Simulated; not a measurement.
**CaGaSi under pressure**

Level of theory: DFT PBE, scalar-relativistic, plane waves, PAW. Settings: 420 eV cutoff, 12×12×10 k-mesh, Gaussian smearing of 0.10 eV, no spin polarisation.

Reference structure (relaxed):

```yaml
crystal:
  lattice:
    - [4.14927, 0.00000, 0.00000]
    - [-2.07463, 3.59337, 0.00000]
    - [0.00000, 0.00000, 4.36476]
  atoms:
    - { symbol: Ca, position: [0.66667, 0.33333, 0.00000] }
    - { symbol: Ga, position: [0.00000, 0.00000, 0.50000] }
    - { symbol: Si, position: [0.33333, 0.66667, 0.50000] }
```

Cell and atoms are relaxed at each pressure within the symmetry of the start, at zero temperature, so transitions that lower the symmetry aren't seen. The k-mesh given is that at zero pressure and may differ at others.

Task: Give the structure at 25 GPa.

Result:
```yaml
crystal:
  lattice:
    - [3.92767, 0.00000, 0.00000]
    - [-1.96383, 3.40146, 0.00000]
    - [0.00000, 0.00000, 3.70179]
  atoms:
    - { symbol: Ca, position: [0.66667, 0.33333, 0.00000] }
    - { symbol: Ga, position: [0.00000, 0.00000, 0.50000] }
    - { symbol: Si, position: [0.33333, 0.66667, 0.50000] }
```
It takes space group P-6m2 (No. 187, hexagonal). Conventional cell: a = 3.928 Å, b = 3.928 Å, c = 3.702 Å, α = 90.00°, β = 90.00°, γ = 120.00°. Ca (site symmetry -6m2) has 6 Ga at 2.93 Å and 6 Si at 2.93 Å as nearest neighbours. Ga (site symmetry -6m2) has 3 Si at 2.27 Å as nearest neighbours. Si (site symmetry -6m2) is surrounded by 3 Ga at 2.27 Å.

Timing: 8 of the runs behind this (inputs of 3 atoms) needed 34 s to 2.3 min of wall time each (median 56 s), on one thread of Arm Neoverse V2 (where recorded). For example: PBE cell relaxation, 49 s. Some hosts were shared, so the times are rough. The program was a development build.
